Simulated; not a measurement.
Input file:

```yaml
crystal:
  lattice:
    - [3.6861081, 0.0, 0.0]
    - [0.0, 3.6861081, 0.0]
    - [0.0, 0.0, 3.6861081]
  atoms:
    - { symbol: Mg, position: [0.0, 0.0, 0.0] }
    - { symbol: Tl, position: [0.5, 0.5, 0.5] }
basis:
  ecutwfc: 420
kpoints:
  mp_grid: { grid: [12, 12, 12] }
hamiltonian:
  xc: pbesol
scf:
  occupations: { method: gaussian, width: 0.1 }
output:
  forces: true
  stress: true
  eigenvalues: true
```

Launched with
```bash
dft run input.yaml --threads 1 --pin off --max-ram 1331MiB --backend cpu --events-out ev --progress --plain --runs-dir out
```

All numbers below come from an electronic-structure code, DFT PBEsol, scalar-relativistic, plane waves, PAW.

Abridged output (final results; tables in files aren't shown):

```
SCF 1 converged in 6 iterations: F = -13207.884156 eV  dr2 = 1.55e-9
SCF converged after 6 iterations
Free energy (F): -13207.884156 eV
Harris-Foulkes:  -13207.884156 eV  (|F-HF|=1.23e-9)
Internal energy: -13207.880941 eV  (E = F + TS)
E sigma→0 (E₀):  -13207.882548 eV
Entropy (-TS):   -0.003215 eV (-1.608 meV/atom)
Fermi energy:    8.654350 eV
--- Per-component energies (eV) ---
  E_band       = -346.852297
  E_kinetic    = 408.879398
  E_local      = -2464.854949  (includes V_loc(G=0)·N_el)
  E_nonlocal   = 414.996311
  E_hartree    = 887.649301
  E_xc         = -257.107845
  E_vxc        = -179.060776  (∫ρ·V_xc dr)
  E_paw        = -10299.514148  (= ΣΔE_a)
  E_vpaw       = -302.109617  (= ΣTr[D̂ρ^β])
  E_aug_tail   = 0.000034  (compensation charges beyond the density's cutoff)
  E_ewald      = -1898.026171
  E_core_change = 0.097127  (= ΣΔE_core)
  E_smearing   = -0.003215  (= −TS)
--- Forces (eV/Å), atoms counted from 1 ---
  atom   1  Mg     0.00000000     0.00000000     0.00000000
  atom   2  Tl     0.00000000     0.00000000     0.00000000
--- Stress (GPa, compression-positive) ---
       -1.817609       0.000000       0.000000
        0.000000      -1.817609       0.000000
        0.000000       0.000000      -1.817609
  P = ⅓ Tr σ = -1.8176 GPa (-18.176 kbar)
--- Band table (eV; the first three rows and the last of 84) ---
  k-point 0: bands = ["-67.6274", "-34.5674", "-34.5674", "-34.5674", "-3.0069", "-3.0069", "-2.6929", "-2.6929", "-2.6929", "-0.6731", "11.0428", "11.0428", "11.0428", "11.7573", "13.8582", "13.8582"]
  k-point 1: bands = ["-67.6274", "-34.5676", "-34.5674", "-34.5674", "-3.0049", "-2.9890", "-2.7008", "-2.7008", "-2.6921", "-0.5951", "9.8597", "11.1319", "11.1319", "12.3357", "13.8965", "14.6455"]
  k-point 2: bands = ["-67.6274", "-34.5681", "-34.5673", "-34.5673", "-2.9995", "-2.9414", "-2.7222", "-2.7222", "-2.6899", "-0.3605", "8.2984", "11.3939", "11.3939", "12.7057", "14.0100", "16.3866"]
  k-point 83: bands = ["-67.6271", "-34.5698", "-34.5698", "-34.5698", "-2.9632", "-2.9632", "-2.9632", "-2.5108", "-2.5108", "4.9036", "8.4524", "8.4524", "8.4524", "10.6853", "10.6853", "10.6853"]
```

Self-consistency was reached.

Spin–orbit coupling is left out, which can shift energies with elements as heavy as these.

The PBEsol single point behind this (2 atoms in its input) needed 6.7 s of wall time on one thread (processor not recorded). The program was a development build.
